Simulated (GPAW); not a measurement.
The system is Fe.

```
Fe
1.0
     2.43416    0.00000    0.00000
    -1.21708    2.10804    0.00000
     0.00000    0.00000    3.84193
Fe
2
Direct
  0.66667 0.33333 0.75000
  0.33333 0.66667 0.25000
```

This isn't the form of Fe at room conditions, which is bcc.

- Program: GPAW 26.7.0
- Task: relaxation of cell and atoms
- Functional: r2SCAN
- Potentials or basis: GPAW PAW data sets (gpaw-data 1.2.1)
- Cutoff: 600 eV
- Basis: pw
- k mesh: 9 × 9 × 5
- Occupations: fermi-dirac, width 0.05 eV
- Spin: collinear spin, ferromagnetic start
- Starting moments: [3.0, 3.0] μB

At the start: pressure 57.2 GPa; volume 9.86 Å³/atom.

Task: Where does the relaxation end?

Result: Over 14 steps the energy falls by 411.0 meV/atom and the volume is 12.51 Å³/atom (+26.9 %); space group P6_3/mmc (No. 194, to 0.05 Å); moment 5.81 μB per cell.

The path:
```csv
step,energy change (eV),largest force (eV/Å),pressure (GPa),volume (Å³)
1,0.0000,0.0000,57.20,19.71
2,-0.3335,0.0000,37.21,20.78
3,-0.6823,0.0000,16.04,22.71
4,-0.8173,0.0003,-0.90,25.24
5,-0.8175,0.0003,-0.86,25.23
6,-0.8180,0.0002,-0.78,25.22
7,-0.8187,0.0002,-0.66,25.20
8,-0.8194,0.0001,-0.52,25.18
9,-0.8202,0.0001,-0.36,25.15
10,-0.8209,0.0000,-0.20,25.12
11,-0.8215,0.0001,-0.07,25.09
12,-0.8219,0.0001,0.04,25.06
13,-0.8221,0.0001,0.08,25.03
14,-0.8219,0.0001,0.04,25.01
```

Final structure:
```
Fe
1.0
     2.56862    0.00000    0.00000
    -1.28431    2.22449    0.00000
     0.00000    0.00000    4.37714
Fe
2
Cartesian
  1.2843 0.7415 3.2829
  0.0000 1.4830 1.0943
```

Caveat: each step starts from the last one's moments, so a moment once lost doesn't come back; the real-space grid changes only in steps as the cell moves; the volume moved by over 15 % at a fixed basis, so the end points are rough; the PAW data sets were made with another functional, which shifts forces and pressure a little.

Run time: the r2SCAN cell relaxation behind this (2 atoms in its input) needed 31 min of wall time on one thread of Arm Neoverse V1. The host was shared with other jobs, which can slow a run.
